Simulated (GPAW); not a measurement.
The system is W.

```
W
1.0
    -1.58234    1.58234    1.58234
     1.58234   -1.58234    1.58234
     1.58234    1.58234   -1.58234
W
1
Direct
  0.00000 0.00000 0.00000
```

```yaml
Program: GPAW 26.7.0
Task: relaxation of cell and atoms
Functional: RPBE
Potentials_or_basis: the program's PAW data sets (release 1.2.1) made for this functional
Cutoff: 600 eV
Basis: pw
k_mesh: 12 × 12 × 12
Occupations: fermi-dirac, width 0.05 eV
Spin: no spin polarisation
```

At the start: pressure 9.9 GPa; volume 15.85 Å³/atom.

Task: Where does the relaxation end?

Result: Over 3 steps the energy falls by 15.7 meV/atom and the volume is 16.36 Å³/atom (+3.2 %); space group Im-3m (No. 229, to 0.05 Å).

The path:
```csv
step,energy change (eV),largest force (eV/Å),pressure (GPa),volume (Å³)
1,0.0000,0.0000,9.87,15.85
2,-0.0142,0.0000,-2.97,16.52
3,-0.0157,0.0000,-0.09,16.36
```

Final structure:
```yaml
crystal:
  lattice:
    - [-1.59924, 1.59924, 1.59924]
    - [1.59924, -1.59924, 1.59924]
    - [1.59924, 1.59924, -1.59924]
  atoms:
    - { symbol: W, position: [0.00000, 0.00000, 0.00000] }
```

Caveat: the real-space grid changes only in steps as the cell moves.

The RPBE cell relaxation behind this took 21 s (wall time) on one thread of Arm Neoverse V2. The host was shared, so the time is rough.
